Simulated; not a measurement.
Rb2Te (Fm-3m): volume and gaps against pressure

```xyz
3
Lattice="4.2129 4.2129 0.0000 -4.2129 4.2129 0.0000 0.0000 4.2129 4.2129" Properties=species:S:1:pos:R:3 pbc="T T T"
Rb   -2.1065    6.3194    2.1065
Rb    2.1065    6.3194    2.1065
Te    0.0000    0.0000    0.0000
```

This is the zero-pressure cell under PBEsol. Cell and atoms are relaxed by PAW (default files of the program, cutoff 420 eV, stress met within about 0.05 GPa) at each pressure, in this structure whether or not another phase would take over; P is the pressure reached, less that of this cell. Levels come from PBEsol, all-electron LAPW, scalar-relativistic; k mesh 6×6×6, fixed occupations, basis error target 0.5 meV/atom. Conduction levels are in eV over the valence top (at X), at fixed fractional wave vectors.

```csv
P (GPa),V/V₀,Γ,X
-1.98,1.3573,1.439,2.902
0.00,1.0000,1.904,2.953
1.95,?,?,?
3.96,0.8210,2.193,2.807
6.96,0.7522,2.305,2.688
9.93,0.7040,2.377,2.574
14.95,0.6457,2.452,2.395
```

**Question.** Fit the third-order Birch-Murnaghan equation to the rows shown.

**Answer.** With f = [(V₀/V)^(2/3) − 1]/2, the normalised pressure F = P/[3f(1 + 2f)^(5/2)] is 11.9 GPa at f = -0.0921, 13.5 GPa at f = 0.0703, 13.8 GPa at f = 0.1045, 14.0 GPa at f = 0.1318, 14.2 GPa at f = 0.1693. The line F = B₀[1 + (3/2)(B′ − 4)f] gives B₀ = 12.8 GPa and B′ = 4.5.

**Question.** What are the volume deformation potentials and pressure coefficients of these levels at zero pressure?

**Answer.** 

| level | dE/dlnV (eV) | dE/dP = −(dE/dlnV)/B₀ (meV/GPa) | mean slope up to 4.0 GPa (meV/GPa) |
| --- | --- | --- | --- |
| Γ | -1.56 | 121.6 | 73.0 |
| X | 0.35 | -27.5 | -36.6 |

dE/dlnV is the slope of a cubic fit in ln V at V₀. The last column is read from two rows and shows how the slope bends with pressure. A level that another band crosses inside the range is left out of the tables.

**Question.** What belongs in the row at 1.95 GPa?

**Answer.** The fits give V/V₀ = 0.8895 and Γ = 2.081 eV. Computed: V/V₀ = 0.8901, Γ = 2.079, X = 2.887.

**Question.** Where does the lowest conduction level change its place?

**Answer.** From Γ to X near 13.8 GPa, by linear interpolation between the computed rows. Errors in the spacing of the valleys shift these pressures.

Limits of these numbers: the structure is a database entry and needn't be the stable phase; no other phase was computed; many crystals of this kind change structure within this range, and rows or crossings beyond such a change describe a metastable lattice; no spin-orbit coupling on heavy atoms; the frozen-core PAW files of the relaxations were fitted under PBE, their cores solved anew for this functional; semilocal gaps are low, and the spacing of valleys can be off by tenths of an eV; levels are read at fixed fractional k, so an edge that moves off these points is missed.

Cost: 14 timed runs behind this (inputs of 3 atoms) took 8.1 to 17 s of wall time each (median 11 s), on one thread of Intel Xeon Platinum 8488C (Sapphire Rapids). Launch command: `dft run input.yaml --threads 1 --pin off --max-ram 3072MiB --backend cpu --events-out ev --progress --plain --runs-dir out`. The hosts were shared, so the times are rough. The program was a development build.
